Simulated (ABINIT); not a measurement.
# NbRu (P4/mmm) in ABINIT: reference runs, part 2 of 2

ABINIT 10.8.3 (patched build). The steps go on from the part before.

## Step 3: Single point, PBE (atoms moved at random, drawn with an rms of 0.05 Å)

run.abi reads:

```
# Pseudopotentials
pp_dirpath "./"
pseudos "Ru.GGA_PBE-JTH.xml, Nb.GGA_PBE-JTH.xml"

# Structure
acell 3*1.0 Angstrom
rprim
     3.0000000000     0.0000000000     0.0000000000
     0.0000000000     3.0000000000     0.0000000000
     0.0000000000     0.0000000000     3.3800000000
ntypat 2
znucl 44 41
natom 2
typat 1 2
xcart
     1.4928330000     1.5348840000     1.7246754200
    -0.0353670000    -0.0094530000    -0.0318767800 Angstrom
chkprim 0
chksymtnons 0
tolsym 1.0e-6

# Plane-wave basis
ecut 16.0
pawecutdg 32.0

# k points
kptopt 1
ngkpt 9 9 8
nshiftk 1
shiftk 0.0 0.0 0.0

# Exchange and correlation
ixc 11

# Bands and occupations
nband 19
occopt 3
tsmear 0.05 eV

# SCF cycle
nstep 100
tolvrs 1.0e-9

# Output
iomode 3
prtwf 0
prtden 0
prteig 0
prtebands 0
enunit 2
```

Potentials or basis: JTH PAW PBE v2.0.

Launch:

```sh
$ abinit run.abi > log 2>&1
```

run.abo:

```text
.Version 10.8.3 of ABINIT
 Symmetries : space group P1 (#  1); Bravais aP (primitive triclinic)
================================================================================
 Values of the parameters that define the memory need of the present run
     intxc =       0    ionmov =       0      iscf =      17    lmnmax =      18
     lnmax =       6     mgfft =      24  mpssoang =       3    mqgrid =    3001
     natom =       2  nloc_mem =       2    nspden =       1   nspinor =       1
    nsppol =       1      nsym =       1    n1xccc =       1    ntypat =       2
    occopt =       3   xclevel =       2
       mpw =         637          nfft =       13824          nkpt =         325
 PAW method is used; the additional fine FFT grid is defined by:
   mgfftf=        36    nfftf =     32400
================================================================================
================================================================================

--------------------------------------------------------------------------------
------------- Echo of variables that govern the present computation ------------
--------------------------------------------------------------------------------
 -outvars: echo values of preprocessed input variables --------
            acell      1.8897261259E+00  1.8897261259E+00  1.8897261259E+00 Bohr
              amu      1.01070000E+02  9.29063800E+01
          chkprim           0
      chksymtnons           0
             ecut      1.60000000E+01 Hartree
           enunit           2
                       outvar_i_n : Printing only first  50 k-points.
              ixc          11
                       outvar_i_n : Printing only first  50 k-points.
         kptrlatt        9    0    0      0    9    0      0    0    8
          kptrlen      5.10226054E+01
            natom           2
            nband          19
            ngfft          24      24      24
          ngfftdg          30      30      36
             nkpt         325
            nstep         100
             nsym           1
           ntypat           2
                       prtocc : prtvol=0, do not print more k-points.
           occopt           3
        pawecutdg      3.20000000E+01 Hartree
         pawxcdev           0
           prtden           0
        prtebands           0
           prteig           0
            prtwf           0
            rprim      3.0000000000E+00  0.0000000000E+00  0.0000000000E+00
                       0.0000000000E+00  3.0000000000E+00  0.0000000000E+00
                       0.0000000000E+00  0.0000000000E+00  3.3800000000E+00
[... 173 lines left out ...]

 Fermi (or HOMO) energy (eV) =  15.38502   Average Vxc (eV)= -12.99830
 Eigenvalues (   eV  ) for nkpt= 325  k points:
 kpt#   1, nband= 19, wtk=  0.00154, kpt=  0.0000  0.0000  0.0000 (reduced coord)
 -57.49964  -39.91623  -27.54886  -27.44077  -27.43886  -15.88502  -15.68418  -15.68412
   7.88901    9.44141    9.69412   12.99627   13.01335   14.00525   15.62402   17.04419
  19.19907   19.35198   19.38907
 prteigrs : prtvol=0 or 1, do not print more k-points.

--- !EnergyTerms
iteration_state     : {dtset: 1, }
comment             : Components of total free energy in Hartree
kinetic             :  2.48534528863780E+01
hartree             :  2.35865521676278E+01
xc                  : -1.05650377615789E+01
Ewald energy        : -1.30393804413873E+02
psp_core            :  6.75522096278195E+00
local_psp           : -8.84897960746780E+01
PAW spherical_terms :  2.10195621374298E+01
internal            : -1.53233850095913E+02
'-kT*entropy'       : -8.71596374458919E-04
total_energy        : -1.53234721692287E+02
total_energy_eV     : -4.16972919826422E+03
...

--- !EnergyTermsDC
iteration_state     : {dtset: 1, }
comment             : '"Double-counting" decomposition of free energy'
band_energy         : -1.09073689297584E+01
Ewald energy        : -1.30393804413873E+02
psp_core            :  6.75522096278195E+00
xc_dc               : -2.12053280530384E+01
PAW spherical_terms :  2.51741960182417E+00
internal            : -1.53233860832064E+02
'-kT*entropy'       : -8.71596374458919E-04
total_energy_dc     : -1.53234732428438E+02
total_energy_dc_eV  : -4.16972949040979E+03
...

--- !EnergyTermsWithPAWCore
iteration_state     : {dtset: 1, }
comment             : 'Components of total free energy, including PAW core contributions'
Total energy        : -8.35108695916284E+03
Total energy DC     : -8.35108696989900E+03
Total energy (eV)   : -2.27244652819555E+05
Total energy DC (eV): -2.27244653111701E+05
...

 Cartesian components of stress tensor (hartree/bohr^3)
  sigma(1 1)= -4.74120266E-04  sigma(3 2)= -1.48697577E-06
  sigma(2 2)= -4.64302826E-04  sigma(3 1)= -1.33868929E-06
  sigma(3 3)= -3.94504796E-04  sigma(2 1)= -1.61804949E-06

-Cartesian components of stress tensor (GPa)         [Pressure=  1.3072E+01 GPa]
- sigma(1 1)= -1.39490998E+01  sigma(3 2)= -4.37483377E-02
- sigma(2 2)= -1.36602608E+01  sigma(3 1)= -3.93855986E-02
- sigma(3 3)= -1.16067318E+01  sigma(2 1)= -4.76046597E-02

== END DATASET(S) ==============================================================
================================================================================

 -outvars: echo values of variables after computation  --------
            acell      1.8897261259E+00  1.8897261259E+00  1.8897261259E+00 Bohr
           etotal     -1.5323473243E+02
            fcart     -2.8793685187E-03 -4.5049548168E-03 -5.9799993584E-03
                       2.8793685187E-03  4.5049548168E-03  5.9799993584E-03
            rprim      3.0000000000E+00  0.0000000000E+00  0.0000000000E+00
                       0.0000000000E+00  3.0000000000E+00  0.0000000000E+00
                       0.0000000000E+00  0.0000000000E+00  3.3800000000E+00
           strten     -4.7412026598E-04 -4.6430282570E-04 -3.9450479587E-04
                      -1.4869757740E-06 -1.3386892861E-06 -1.6180494948E-06
           xangst      1.4928330000E+00  1.5348840000E+00  1.7246754200E+00
                      -3.5367000000E-02 -9.4530000000E-03 -3.1876780000E-02
             xred      4.9761100000E-01  5.1162800000E-01  5.1025900000E-01
                      -1.1789000000E-02 -3.1510000000E-03 -9.4310000000E-03
 Calculation completed.
```

What came out:

```yaml
Free_energy: -4169.7295 eV
Pressure: 13.1 GPa
Largest_force: 0.412 eV/Å
Band_gap_on_the_k_mesh: none (metal or under the smearing width)
Valence_electrons_inside_the_program's_atomic_spheres: Ru 13.80; Nb 10.17
```

Forces in eV/Å, atoms in the order of the input:
```
Ru  -0.148 -0.232 -0.308
Nb   0.148  0.232  0.308
```
